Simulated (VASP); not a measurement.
Na2PHO4, 16 atoms in the cell. It takes space group P2_1 (No. 4, monoclinic). The conventional cell has a = 5.514 Å, b = 6.984 Å, c = 5.523 Å, α = 90.00°, β = 116.39°, γ = 90.00°. Na (site symmetry 1) has 3 O at 2.32 to 2.40 Å and 1 H at 2.57 Å as nearest neighbours. Around Na (site symmetry 1) lie 6 O at 2.33 to 2.58 Å. Around H (site symmetry 1) lie 1 O at 1.03 Å. Around P (site symmetry 1) lie 4 O at 1.52 to 1.65 Å. Around O (site symmetry 1) lie 1 H at 1.03 Å. Around O (site symmetry 1) lie 1 P at 1.55 Å and 1 H at 1.58 Å. O (site symmetry 1) has 1 P at 1.53 Å as nearest neighbours. Around O (site symmetry 1) lie 1 P at 1.52 Å. The cell comes from a database or a generator and needn't be the stable form of this composition.

* Program: VASP 6.6.1
* Task: electric field gradients
* Functional: r2SCAN
* Potentials or basis: VASP PAW PBE potentials, release 64 (Na_pv, H, P, O)
* Cutoff: 520 eV
* k mesh: 4 × 3 × 4
* Occupations: fermi-dirac, width 0.02 eV
* Spin: no spin polarisation
* Dipole correction: no
* Further INCAR settings: LREAL = Auto; ALGO = Normal; EDIFF = 1e-08; NBANDS = 58

Potentials or basis: VASP PAW PBE potentials, release 64 (Na_pv, H, P, O).

Run with:

```console
$ cat potpaw_PBE.64/Na_pv/POTCAR potpaw_PBE.64/H/POTCAR potpaw_PBE.64/P/POTCAR potpaw_PBE.64/O/POTCAR > POTCAR
$ cp INCAR.step1 INCAR
$ mpirun -np 1 vasp_std > vasp.out
$ cp INCAR.step2 INCAR
$ mpirun -np 1 vasp_std > vasp.out
```

Hardware: 1 thread of Intel(R) Xeon(R) 6975P-C (Granite Rapids), on a shared host.

Question: Estimate the wall time of this run.

Answer: Wall time 17 min on 1 thread of Intel(R) Xeon(R) 6975P-C (Granite Rapids) (shared host), peak memory 0.4 GiB. Counts: scf iterations 20, k points 20.
